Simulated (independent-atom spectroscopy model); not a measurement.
Microprobe k-ratios of FeCu₂GeS₄

Material: FeCu₂GeS₄, density 4.277 g/cm³ (from a cell in the Crystallography Open Database). Simulated microprobe data: single-scattering Monte Carlo (8000 tracks, Dirac elastic cross sections, Joy-Luo stopping), k-ratios against notional pure-element standards, absorption on the way out, no fluorescence or Coster-Kronig feeding. H to Be give no line.

Beam 15 keV at normal incidence, take-off angle 40°.

| line | mass share (%) | k-ratio | k / mass fraction | escaping fraction | mean depth (nm) |
| --- | --- | --- | --- | --- | --- |
| Fe Kα | 14.6 | 0.141 | 0.97 | 0.98 | 300 |
| Cu Kα | 33.1 | 0.311 | 0.94 | 0.98 | 250 |
| Ge Lα | 18.9 | 0.0960 | 0.51 | 0.39 | 420 |
| S Kα | 33.4 | 0.298 | 0.89 | 0.76 | 390 |

Run: 0.74 s of CPU time on 1 thread of Intel(R) Xeon(R) Processor @ 2.60GHz (shared host), peak memory 0.87 GiB. The time includes the standards where they had not yet been cached.
